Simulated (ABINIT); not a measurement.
# ZrS2 (P-3m1) in ABINIT: further runs

The runs below take ZrS2 through band structure, with r2SCAN.

Everything below comes from runs of ABINIT 10.8.3 (patched build). Logs are shortened: lines on timing, memory, paths and dates and some standing lists are left out, and cuts for length are marked. The log counts tension as positive stress, the text compression.

**The experiment to reproduce.**

“Stress-Tuned Optical Transitions in Layered 1T-MX2 (M= Hf, Zr, Sn; X= S, Se) Crystals”, 2022, arxiv:2210.12074 quotes, for a bulk crystal of ZrS2: band gap 1.68 eV (indirect).

The runs below are set against these values where they give the same quantity.

**1. Starting point**

The structure is trigonal, space group P-3m1 (No. 164). The conventional cell has a = 3.691 Å, b = 3.691 Å, c = 6.041 Å, α = 90.00°, β = 90.00°, γ = 120.00°. Around Zr (site symmetry -3m) lie 6 S at 2.57 Å. Around S (site symmetry 3m) lie 3 Zr at 2.57 Å.

The cell is a database's computed one.

**2. Band structure, r2SCAN**

run.abi

```
ndtset 2

pp_dirpath "./"
pseudos "Zr.GGA_PBE-dft.xml, S.GGA_PBE-dft.xml"

acell 3*1.0
rprim
     6.9757020403     0.0000000000     0.0000000000
    -3.4878510202     6.0411351761     0.0000000000
     0.0000000000     0.0000000000    11.4159810467
ntypat 2
znucl 40 16
natom 3
typat 1 2 2
xred
     0.0000000000     0.0000000000     0.0000000000
     0.3333333333     0.6666666667     0.2379099700
     0.6666666667     0.3333333333     0.7620900300

ecut 18.0
pawecutdg 36.0
pawovlp 30

ixc -497498
usekden 1
pawxcdev 0

occopt 3
tsmear 0.05 eV

nstep 100

iomode 3
prtwf 0
prteig 0
prtebands 0
prtden1 1
prtkden1 1

kptopt1 1
ngkpt1 6 6 4
nshiftk1 1
shiftk1 0.0 0.0 0.0
nband1 16
tolvrs1 1.0e-7

iscf2 -2
getden2 1
getkden2 1
nband2 22
nbdbuf2 4
tolwfr2 1.0e-11
kptopt2 -7
ndivsm2 8
prteig2 1
kptbounds2
     0.0000000000     0.0000000000     0.0000000000
     0.5000000000     0.0000000000     0.0000000000
     0.3333333333     0.3333333333     0.0000000000
     0.0000000000     0.0000000000     0.0000000000
     0.0000000000     0.0000000000     0.5000000000
     0.5000000000     0.0000000000     0.5000000000
     0.3333333333     0.3333333333     0.5000000000
     0.0000000000     0.0000000000     0.5000000000
```

Potentials or basis: unnamed-code PAW PBE default generated set, frozen core.

The run is started by

```console
$ mpirun --bind-to none -np 4 abinit run.abi > log 2>&1
```

run.abo:

```text
[... set-up lines left out ...]
 ETOT  1  -50.762228797522    -5.076E+01 1.951E-01 5.186E+00
 ETOT  2  -50.562352388696     1.999E-01 3.699E-03 8.491E-01
 ETOT  3  -50.563384025208    -1.032E-03 1.361E-03 1.595E-01
 ETOT  4  -50.563789360065    -4.053E-04 1.236E-03 4.193E-03
 ETOT  5  -50.563814480686    -2.512E-05 9.697E-04 2.291E-04
 ETOT  6  -50.563814799858    -3.192E-07 3.550E-04 4.754E-05
 ETOT  7  -50.563815058403    -2.585E-07 1.879E-04 1.193E-05
 ETOT  8  -50.563815178660    -1.203E-07 1.803E-04 4.068E-07
 ETOT  9  -50.563815184406    -5.746E-09 1.067E-04 9.315E-08

 At SCF step    9       nres2   =  9.32E-08 < tolvrs=  1.00E-07 =>converged.

Result for kinetic energy density :

--------------------------------------------------------------------------------
 Total kinetic energy density [Ha/Bohr^3]
)     Maximum=    1.9559E+00  at reduced coord.    0.0000    0.0000    0.0000
)     Minimum=    6.1234E-04  at reduced coord.    0.0000    0.0000    0.5000
   Integrated=    2.0037E+01
--------------------------------------------------------------------------------

 Cartesian components of stress tensor (hartree/bohr^3)
  sigma(1 1)=  2.00514528E-06  sigma(3 2)=  0.00000000E+00
  sigma(2 2)=  2.00514535E-06  sigma(3 1)=  0.00000000E+00
  sigma(3 3)=  2.39651520E-06  sigma(2 1)=  5.55641581E-14

--- !ResultsGS
iteration_state: {dtset: 1, }
comment   : Summary of ground state results
lattice_vectors:
- [  6.9757020,   0.0000000,   0.0000000, ]
- [ -3.4878510,   6.0411352,   0.0000000, ]
- [  0.0000000,   0.0000000,  11.4159810, ]
lattice_lengths: [   6.97570,    6.97570,   11.41598, ]
lattice_angles: [ 90.000,  90.000, 120.000, ] # degrees, (23, 13, 12)
lattice_volume:   4.8108267E+02
convergence: {deltae: -5.746E-09, res2:  9.315E-08, residm:  1.067E-04, diffor: null, }
etotal    :  -5.05638152E+01
entropy   :   0.00000000E+00
fermie    :   1.18255156E-01
cartesian_stress_tensor: # hartree/bohr^3
- [  2.00514528E-06,   5.55641581E-14,   0.00000000E+00, ]
- [  5.55641581E-14,   2.00514535E-06,   0.00000000E+00, ]
- [  0.00000000E+00,   0.00000000E+00,   2.39651520E-06, ]
pressure_GPa:  -6.2832E-02
xred      :
- [  0.0000E+00,   0.0000E+00,   0.0000E+00, Zr]
- [  3.3333E-01,   6.6667E-01,   2.3791E-01,  S]
- [  6.6667E-01,   3.3333E-01,   7.6209E-01,  S]
cartesian_forces: # hartree/bohr
- [ -0.00000000E+00,   5.94291226E-29,  -0.00000000E+00, ]
- [  7.72006949E-29,   1.48572807E-29,  -6.24729498E-04, ]
- [ -7.72006949E-29,  -7.42864033E-29,   6.24729498E-04, ]
force_length_stats: {min:   5.94291226E-29, max:   6.24729498E-04, mean:   4.16486332E-04, }
...

 Integrated electronic density in atomic spheres:
 ------------------------------------------------
 Atom  Sphere_radius  Integrated_density
    1        2.63806          9.92412220
    2        2.49066          5.42685681
    3        2.49066          5.42685681

================================================================================

 ----iterations are completed or convergence reached----

 Mean square residual over all n,k,spin=   69.513E-08; max=  10.670E-05
 reduced coordinates (array xred) for    3 atoms
       0.000000000000      0.000000000000      0.000000000000
       0.333333333333      0.666666666667      0.237909970000
       0.666666666667      0.333333333333      0.762090030000
 rms dE/dt=  3.3620E-03; max dE/dt=  7.1319E-03; dE/dt below (all hartree)
    1       0.000000000000      0.000000000000      0.000000000000
    2      -0.000000000000      0.000000000000      0.007131900113
    3       0.000000000000      0.000000000000     -0.007131900113

 cartesian coordinates (angstrom) at end:
    1      0.00000000000000     0.00000000000000     0.00000000000000
    2     -0.00000000001764     2.13122070733856     1.43723244924514
    3      1.84569127362720     1.06561035366928     4.60384455667074

 cartesian forces (hartree/bohr) at end:
[... 115 lines left out ...]
  3.71E-12  1.45E-12  2.59E-12  2.76E-12  6.66E-12  7.28E-12  2.44E-12  8.87E-13
  1.57E-12  6.41E-12  3.70E-12  9.10E-09  1.86E-09  2.00E-06
 -1.7683E+00 -9.3556E-01 -9.3018E-01 -9.3010E-01 -3.8791E-01 -3.3515E-01
 -6.2980E-02 -1.2831E-02 -1.2092E-02  8.6758E-02  8.8464E-02  9.2309E-02
[... 700 lines left out ...]
  6.00E-12  2.83E-12  1.79E-12  2.15E-12  2.11E-12  2.02E-12  5.54E-12  6.97E-12
  4.08E-12  4.71E-12  4.47E-12  3.56E-11  7.11E-09  1.29E-08
 -1.7683E+00 -9.3557E-01 -9.3018E-01 -9.3010E-01 -3.8087E-01 -3.4582E-01
 -2.8528E-02 -1.3077E-02 -1.1051E-02  3.6850E-02  8.3237E-02  8.4854E-02
  1.6344E-01  1.6426E-01  2.1051E-01  2.9773E-01  3.0014E-01  3.4952E-01
  3.9952E-01  4.5045E-01  4.7200E-01  4.7477E-01
 Non-SCF case, kpt   91 (  0.00000  0.00000  0.50000), residuals and eigenvalues=
  3.72E-12  3.06E-12  1.92E-12  4.33E-12  4.52E-12  2.77E-12  1.49E-12  7.37E-12
  7.13E-12  1.11E-12  2.35E-12  2.78E-12  4.49E-12  4.58E-12  5.09E-12  6.65E-12
  3.97E-12  1.90E-12  8.35E-12  1.02E-11  2.07E-09  1.48E-08
 -1.7683E+00 -9.3560E-01 -9.3007E-01 -9.3007E-01 -3.8131E-01 -3.4577E-01
 -2.8990E-02 -1.1311E-02 -1.1311E-02  3.4730E-02  8.6113E-02  8.6113E-02
  1.6271E-01  1.6271E-01  2.0976E-01  3.0068E-01  3.0068E-01  3.4615E-01
  3.9839E-01  4.4948E-01  4.7298E-01  4.7298E-01

Result for kinetic energy density :

--------------------------------------------------------------------------------
 Total kinetic energy density [Ha/Bohr^3]
)     Maximum=    1.9559E+00  at reduced coord.    0.0000    0.0000    0.0000
)     Minimum=    6.1234E-04  at reduced coord.    0.0000    0.0000    0.5000
   Integrated=    2.0037E+01
--------------------------------------------------------------------------------

--- !ResultsGS
iteration_state: {dtset: 2, }
comment   : Summary of ground state results
lattice_vectors:
- [  6.9757020,   0.0000000,   0.0000000, ]
- [ -3.4878510,   6.0411352,   0.0000000, ]
- [  0.0000000,   0.0000000,  11.4159810, ]
lattice_lengths: [   6.97570,    6.97570,   11.41598, ]
lattice_angles: [ 90.000,  90.000, 120.000, ] # degrees, (23, 13, 12)
lattice_volume:   4.8108267E+02
convergence: {deltae:  0.000E+00, res2:  0.000E+00, residm:  9.965E-12, diffor:  0.000E+00, }
etotal    :  -5.05638152E+01
entropy   :   0.00000000E+00
fermie    :   1.18255156E-01
cartesian_stress_tensor: null
pressure_GPa: null
xred      :
- [  0.0000E+00,   0.0000E+00,   0.0000E+00, Zr]
- [  3.3333E-01,   6.6667E-01,   2.3791E-01,  S]
- [  6.6667E-01,   3.3333E-01,   7.6209E-01,  S]
cartesian_forces: null
force_length_stats: {min: null, max: null, mean: null, }
...

 Integrated electronic density in atomic spheres:
 ------------------------------------------------
 Atom  Sphere_radius  Integrated_density
    1        2.63806          9.92412220
    2        2.49066          5.42685681
    3        2.49066          5.42685681

================================================================================

 ----iterations are completed or convergence reached----

 Mean square residual over all n,k,spin=   43.666E-13; max=  99.646E-13
 reduced coordinates (array xred) for    3 atoms
       0.000000000000      0.000000000000      0.000000000000
       0.333333333333      0.666666666667      0.237909970000
       0.666666666667      0.333333333333      0.762090030000

 cartesian coordinates (angstrom) at end:
    1      0.00000000000000     0.00000000000000     0.00000000000000
    2     -0.00000000001764     2.13122070733856     1.43723244924514
    3      1.84569127362720     1.06561035366928     4.60384455667074
 length scales=  1.000000000000  1.000000000000  1.000000000000 bohr
              =  0.529177210544  0.529177210544  0.529177210544 angstroms
 Eigenvalues (hartree) for nkpt=  91  k points:
 kpt#   1, nband= 22, wtk=  1.00000, kpt=  0.0000  0.0000  0.0000 (reduced coord)
  -1.76832   -0.93558   -0.93007   -0.93007   -0.38835   -0.33503   -0.06355   -0.01236
  -0.01236    0.08975    0.08975    0.09198    0.16367    0.16367    0.19673    0.28997
   0.28997    0.33231    0.33393    0.46677    0.46677    0.55157
 kpt#   2, nband= 22, wtk=  1.00000, kpt=  0.0333  0.0000  0.0000 (reduced coord)
  -1.76831   -0.93556   -0.93018   -0.93010   -0.38791   -0.33515   -0.06298   -0.01283
  -0.01209    0.08676    0.08846    0.09231    0.16441    0.16521    0.19707    0.28780
   0.28971    0.33577    0.33629    0.46601    0.46844    0.55036
 kpt#   3, nband= 22, wtk=  1.00000, kpt=  0.0667  0.0000  0.0000 (reduced coord)
  -1.76829   -0.93549   -0.93049   -0.93016   -0.38663   -0.33551   -0.06128   -0.01415
  -0.01131    0.07858    0.08496    0.09310    0.16595    0.16945    0.19818    0.28315
   0.28904    0.34123    0.34620    0.46399    0.47337    0.54589
 kpt#   4, nband= 22, wtk=  1.00000, kpt=  0.1000  0.0000  0.0000 (reduced coord)
  -1.76825   -0.93538   -0.93100   -0.93027   -0.38453   -0.33608   -0.05849   -0.01602
  -0.01008    0.06687    0.08003    0.09383    0.16709    0.17553    0.20020    0.27866
   0.28821    0.34963    0.35954    0.46138    0.48129    0.53643
 kpt#   5, nband= 22, wtk=  1.00000, kpt=  0.1333  0.0000  0.0000 (reduced coord)
[... 333 lines left out ...]
  -0.00921    0.04898    0.06525    0.07581    0.16864    0.17221    0.21625    0.28266
   0.29576    0.36968    0.40841    0.45352    0.46550    0.49140
 kpt#  89, nband= 22, wtk=  1.00000, kpt=  0.0392  0.0392  0.5000 (reduced coord)
  -1.76829   -0.93550   -0.93051   -0.93017   -0.37957   -0.34596   -0.02717   -0.01744
  -0.01031    0.04220    0.07562    0.08126    0.16553    0.16798    0.21274    0.29077
   0.29850    0.35806    0.40291    0.45234    0.46931    0.48075
 kpt#  90, nband= 22, wtk=  1.00000, kpt=  0.0196  0.0196  0.5000 (reduced coord)
  -1.76831   -0.93557   -0.93018   -0.93010   -0.38087   -0.34582   -0.02853   -0.01308
  -0.01105    0.03685    0.08324    0.08485    0.16344    0.16426    0.21051    0.29773
   0.30014    0.34952    0.39952    0.45045    0.47200    0.47477
 kpt#  91, nband= 22, wtk=  1.00000, kpt=  0.0000  0.0000  0.5000 (reduced coord)
  -1.76832   -0.93560   -0.93007   -0.93007   -0.38131   -0.34577   -0.02899   -0.01131
  -0.01131    0.03473    0.08611    0.08611    0.16271    0.16271    0.20976    0.30068
   0.30068    0.34615    0.39839    0.44948    0.47298    0.47298

== END DATASET(S) ==============================================================
================================================================================

 -outvars: echo values of variables after computation  --------
            acell      1.0000000000E+00  1.0000000000E+00  1.0000000000E+00 Bohr
           etotal1    -5.0563815184E+01
            fcart1    -0.0000000000E+00  5.9429122611E-29 -0.0000000000E+00
                       7.7200694858E-29  1.4857280653E-29 -6.2472949842E-04
                      -7.7200694858E-29 -7.4286403264E-29  6.2472949842E-04
            rprim      6.9757020403E+00  0.0000000000E+00  0.0000000000E+00
                      -3.4878510202E+00  6.0411351761E+00  0.0000000000E+00
                       0.0000000000E+00  0.0000000000E+00  1.1415981047E+01
           strten1     2.0051452776E-06  2.0051453459E-06  2.3965151964E-06
                       0.0000000000E+00  0.0000000000E+00  5.5564158075E-14
           xangst      0.0000000000E+00  0.0000000000E+00  0.0000000000E+00
                      -1.7639701785E-11  2.1312207073E+00  1.4372324492E+00
                       1.8456912736E+00  1.0656103537E+00  4.6038445567E+00
             xred      0.0000000000E+00  0.0000000000E+00  0.0000000000E+00
                       3.3333333333E-01  6.6666666667E-01  2.3790997000E-01
                       6.6666666667E-01  3.3333333333E-01  7.6209003000E-01
 Calculation completed.
```

Wall time 82 s (4 MPI ranks of Arm Neoverse V2, shared host); peak memory 1 GiB.

What came out:

* Free energy: -1375.9115 eV
* Pressure: -0.1 GPa
* Largest force: 0.032 eV/Å
* Band gap on the k mesh: 1.38 eV, indirect (least direct gap 1.95 eV)
* Band gap along the path: 1.34 eV, indirect (least direct gap 1.95 eV)

Forces in eV/Å, atoms in the order of the input:
```
Zr   0.000  0.000  0.000
S    0.000  0.000 -0.032
S    0.000  0.000  0.032
```

Levels at the corners of the path, in eV from the valence-band top:
```csv
point,band 9,band 10,band 11,band 12,band 13,band 14,band 15,band 16
Γ,-2.89,-0.11,-0.11,-0.05,1.90,1.90,2.80,5.34
M,-2.55,-2.38,-1.70,-1.23,1.50,3.60,3.89,6.02
K,-3.35,-2.02,-2.02,-1.47,2.54,3.54,3.54,5.33
Γ,-2.89,-0.11,-0.11,-0.05,1.90,1.90,2.80,5.34
A,-2.86,-1.61,-0.21,-0.21,1.87,1.87,3.15,5.63
L,-2.67,-2.25,-1.03,-0.82,1.34,3.59,3.89,5.63
H,-3.10,-1.91,-1.80,-1.80,2.64,3.30,3.30,5.83
A,-2.86,-1.61,-0.21,-0.21,1.87,1.87,3.15,5.63
```

Caveat: totals of a meta-GGA on PAW files have another zero than those of a GGA; the PAW data sets were made with another functional, which shifts forces and pressure a little; the atomic spheres overlap.

**3. Band structure, r2SCAN**

run.abi: that of step 2 with these lines changed.

```diff
@@ -3,3 +3,3 @@
 pp_dirpath "./"
-pseudos "Zr.GGA_PBE-dft.xml, S.GGA_PBE-dft.xml"
+pseudos "Zr.GGA_PBE-JTH.xml, S.GGA_PBE-JTH.xml"
 
@@ -19,5 +19,4 @@
 
-ecut 18.0
-pawecutdg 36.0
-pawovlp 30
+ecut 24.0
+pawecutdg 46.0
```

Potentials or basis: JTH PAW PBE v2.0.

The run is started by

```console
$ mpirun --bind-to none -np 4 abinit run.abi > log 2>&1
```

Wall time 82 s (4 MPI ranks of Arm Neoverse V2, shared host); peak memory 0.64 GiB.

Results (log left out):

```
Free energy                                           : -1374.9828 eV
Pressure                                              : 0.0 GPa
Largest force                                         : 0.052 eV/Å
Band gap on the k mesh                                : 1.38 eV, indirect (least direct gap 1.95 eV)
Band gap along the path                               : 1.33 eV, indirect (least direct gap 1.95 eV)
Valence electrons inside the program's atomic spheres : Zr 8.86; S 3.61
```

Forces on the atoms (eV/Å):
```
Zr   0.000  0.000  0.000
S    0.000  0.000 -0.052
S    0.000  0.000  0.052
```

Levels at the corners of the path, in eV from the valence-band top:
```
point  band 8  band 9  band 10  band 11  band 12  band 13  band 14  band 15  band 16  band 17
    Γ   -2.89   -2.89    -0.11    -0.11    -0.05     1.90     1.90     2.79     5.33     5.33
    M   -2.64   -2.55    -2.38    -1.70    -1.23     1.50     3.60     3.89     6.01     6.32
    K   -3.35   -3.35    -2.02    -2.02    -1.47     2.54     3.53     3.53     5.33     5.33
    Γ   -2.89   -2.89    -0.11    -0.11    -0.05     1.90     1.90     2.79     5.33     5.33
    A   -2.86   -2.86    -1.61    -0.21    -0.21     1.87     1.87     3.15     5.62     5.62
    L   -3.15   -2.67    -2.25    -1.03    -0.82     1.33     3.59     3.89     5.62     6.36
    H   -3.47   -3.10    -1.91    -1.80    -1.80     2.64     3.29     3.29     5.83     5.83
    A   -2.86   -2.86    -1.61    -0.21    -0.21     1.87     1.87     3.15     5.62     5.62
```

Caveat: totals of a meta-GGA on PAW files have another zero than those of a GGA; the PAW data sets were made with another functional, which shifts forces and pressure a little.

(Continued in part 2 of 2.)
